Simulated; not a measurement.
Write a Python script for the DFT code, driven from Python that makes a convergence test of the plane-wave cutoff of HfPd, space group Cmcm. Settings (first run): r2SCAN, PAW, cutoff 300 eV, 6×6×4 k-points, Fermi-Dirac smearing of 0.01 eV, D3BJ dispersion. The script varies cutoff (eV): 300, 350, 400, 450.

```yaml
crystal:
  lattice:
    - [1.64046, -5.14903, 0.00000]
    - [1.64046, 5.14903, 0.00000]
    - [0.00000, 0.00000, 4.34850]
  atoms:
    - { symbol: Hf, position: [0.85749, 0.14251, 0.75000] }
    - { symbol: Hf, position: [0.14251, 0.85749, 0.25000] }
    - { symbol: Pd, position: [0.58915, 0.41085, 0.75000] }
    - { symbol: Pd, position: [0.41085, 0.58915, 0.25000] }
```

The script, `ecut.py`:
```python
# -*- coding: utf-8 -*-
'''Cutoff test for HfPd.'''

import argparse

import dft as az
from ase import Atoms
from tabulate import tabulate

parser = argparse.ArgumentParser(description='Cutoff test for HfPd.')
parser.add_argument('--xc', required=True, help='exchange-correlation functional')
parser.add_argument('--vdw', default='d3bj', help='dispersion correction')
parser.add_argument('--mesh', type=int, nargs=3, default=[6, 6, 4], help='k-point sampling')
parser.add_argument('--filling', required=True, help='how the bands are filled')
parser.add_argument('--sigma', type=float, default=0.01, help='smearing width (eV)')
parser.add_argument('--extra-bands', type=int, required=True, help='empty bands')
args = parser.parse_args()

atoms = Atoms(
    ['Hf', 'Hf', 'Pd', 'Pd'],
    scaled_positions=[
        (0.857488, 0.142512, 0.75),
        (0.142512, 0.857488, 0.25),
        (0.589154, 0.410846, 0.75),
        (0.410846, 0.589154, 0.25),
    ],
    cell=[
        (1.640465, -5.149033, 0.0),
        (1.640465, 5.149033, 0.0),
        (0.0, 0.0, 4.3485),
    ],
    pbc=True,
)
system = az.Crystal.from_ase(atoms)

calculation = (
    system.calculation()
    .functional(args.xc, dispersion=args.vdw)
    .kpoints(*args.mesh)  # the mesh must be finer for metals
    .occupations(args.filling, width=args.sigma)
    .initial_density(normalization='atom')
    .scf(extra_bands=args.extra_bands)
    .stress()
)

rows = []
for value in [300, 350, 400, 450]:
    report = calculation.basis(value).run(threads=1).report
    rows.append((value, report['free_energy_ev'] / len(report['lattice']['sites']), report['n_iterations'], sum(report['stress_gpa'][i][i] for i in range(3)) / 3, report['n_pw']))

print(tabulate(rows, headers=['cutoff (eV)', 'F/atom (eV)', 'iterations', 'P (GPa)', 'plane waves'], floatfmt='.4f', tablefmt='grid'))

# the last row is the reference
for row in rows[:-1]:
    shift = 1000 * (row[1] - rows[-1][1])
    print(f'{row[0]}: {shift:+.2f} meV/atom' + ('  (within 1 meV)' if abs(shift) < 1 else ''))
```

```console
$ python ecut.py --xc r2scan --filling fermi_dirac --extra-bands 4
DeckWarning: basis.ecutwfc = 300 eV is below the records' recommended 500 eV, and the density's cutoff is lower with it unless basis.ecutrho_ratio is high enough to keep the records' density cutoff: compare with a run at a higher cutoff
DeckWarning: the engine holds no damping parameters fitted to this dispersion correction and functional, so the run takes those fitted to r2scan beside the three-body term, which d3bj leaves out (hamiltonian.dispersion, under Limitations)
DeckWarning: basis.ecutwfc = 350 eV is below the records' recommended 500 eV, and the density's cutoff is lower with it unless basis.ecutrho_ratio is high enough to keep the records' density cutoff: compare with a run at a higher cutoff
DeckWarning: basis.ecutwfc = 400 eV is below the records' recommended 500 eV, and the density's cutoff is lower with it unless basis.ecutrho_ratio is high enough to keep the records' density cutoff: compare with a run at a higher cutoff
DeckWarning: basis.ecutwfc = 450 eV is below the records' recommended 500 eV, and the density's cutoff is lower with it unless basis.ecutrho_ratio is high enough to keep the records' density cutoff: compare with a run at a higher cutoff
+---------------+---------------+--------------+-----------+---------------+
|   cutoff (eV) |   F/atom (eV) |   iterations |   P (GPa) |   plane waves |
+===============+===============+==============+===========+===============+
|           300 |   -11360.1859 |           10 |   -1.2013 |           859 |
+---------------+---------------+--------------+-----------+---------------+
|           350 |   -11360.3378 |           10 |   -1.5606 |          1099 |
+---------------+---------------+--------------+-----------+---------------+
|           400 |   -11360.3472 |           10 |   -1.5603 |          1343 |
+---------------+---------------+--------------+-----------+---------------+
|           450 |   -11360.3501 |           10 |   -1.5664 |          1595 |
+---------------+---------------+--------------+-----------+---------------+
300: +164.16 meV/atom
350: +12.25 meV/atom
400: +2.88 meV/atom
```
(Warnings from the package without file and line.)

What to keep in mind:
- No spin polarisation was allowed.
- Dispersion corrections can be off by several per cent in the lattices of metals, and by several GPa in the pressure at a fixed cell.
- The mesh is modest for a metal, so energies can be off by several to tens of meV an atom and pressures by half a GPa or more; differences at equal mesh fare better.
- Pressure is positive in compression.
- Spin-orbit coupling, which matters for elements this heavy, is left out.
- The structure comes from a database of computed cells and needn't be a stable or known phase.
- Shifts are counted from the last row, which is itself no proven limit.
- Run time: 70 s on 1 thread of Arm Neoverse V1 (shared host), peak memory 0.72 GiB.
